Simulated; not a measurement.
# Field gradients of ZnH3CNO3 from run to run

Cell of run 1: a computed structure from the Materials Project (it need not be an observed phase), atoms as given.

```
CELL_PARAMETERS angstrom
9.35433 0.00000 0.00000
0.00000 7.49405 0.00000
0.00000 0.00000 5.32383
ATOMIC_POSITIONS crystal
Zn 0.64750 0.67498 0.75765
Zn 0.35250 0.32502 0.25765
Zn 0.85250 0.17498 0.25765
Zn 0.14750 0.82502 0.75765
H 0.88818 0.45449 0.55127
H 0.11182 0.54551 0.05127
H 0.61182 0.95449 0.05127
H 0.38818 0.04551 0.55127
H 0.03787 0.35887 0.45771
H 0.96213 0.64113 0.95771
H 0.46213 0.85887 0.95771
H 0.53787 0.14113 0.45771
H 0.94037 0.26689 0.68397
H 0.05963 0.73311 0.18397
H 0.55963 0.76689 0.18397
H 0.44037 0.23311 0.68397
C 0.88092 0.85186 0.51700
C 0.11908 0.14814 0.01700
C 0.61908 0.35186 0.01700
C 0.38092 0.64814 0.51700
N 0.93605 0.33447 0.51714
N 0.06395 0.66553 0.01714
N 0.56395 0.83447 0.01714
N 0.43605 0.16553 0.51714
O 0.51538 0.61382 0.48689
O 0.48462 0.38618 0.98689
O 0.98462 0.11382 0.98689
O 0.01538 0.88618 0.48689
O 0.84280 0.71199 0.64098
O 0.15720 0.28801 0.14098
O 0.65720 0.21199 0.14098
O 0.34280 0.78801 0.64098
O 0.71386 0.45330 0.92099
O 0.28614 0.54670 0.42099
O 0.78614 0.95330 0.42099
O 0.21386 0.04670 0.92099
```

Atom numbers follow the list; atoms alike are taken as one site, whose name carries the number of the first.

All runs are DFT with the program (plane waves and PAW, scalar-relativistic unless spin–orbit coupling is named, Γ-centred meshes, Fermi–Dirac smearing where given) in this cell.

Run 1: PBE, atoms as given; 420 eV, 3×3×4 k-points, smearing 0.02 eV.
Run 2: r2SCAN, atoms as given; 500 eV, 3×3×4 k-points, smearing 0.02 eV.
Run 3: PBE, gradients read without the response of the cores, atoms as given; 420 eV, 3×3×4 k-points, smearing 0.02 eV.

| run | C V_zz (η) | N V_zz (η) | O25 V_zz (η) | O29 V_zz (η) | O33 V_zz (η) |
| --- | --- | --- | --- | --- | --- |
| 1 | 2.37 (0.15) | -4.03 (0.02) | 12.14 (0.75) | 11.82 (0.59) | 11.05 (0.66) |
| 2 | 2.89 (0.13) | -4.29 (0.02) | 12.57 (0.74) | 12.21 (0.62) | 11.45 (0.68) |
| 3 | ? | ? | ? | ? | ? |

V_zz in 10²¹ V/m²; 5 of the 9 sets of like atoms are followed.

Problem. Estimate the row of run 3.

Solution. C: 2.37 (0.15); N: -4.19 (0.02); O25: 12.49 (0.75); O29: 12.18 (0.58); O33: 11.39 (0.65). It lies nearest to run 1, from whose tensors on these sites it differs by 0.36 at most (largest principal value of the difference, on O25). Taken one at a time, the functional (r2SCAN with its higher cutoff) moves the tensors on these sites by up to 0.55 (largest principal value of the change, on O33), the response of the cores by 0.36 (O25).

In runs 1, 3 the atoms aren't at the calculated equilibrium (largest force 0.38, 0.38 eV/Å).

Run times: 3 timed runs behind this (inputs of 36 atoms) took 91 s to 2.9 min of wall time each, on one thread of Arm Neoverse V2. Launch command: `dft run input.yaml --threads 1 --pin off --max-ram 2560MiB --backend cpu --events-out ev --progress --plain --runs-dir out`. The hosts were shared with other jobs. The program was a development build.
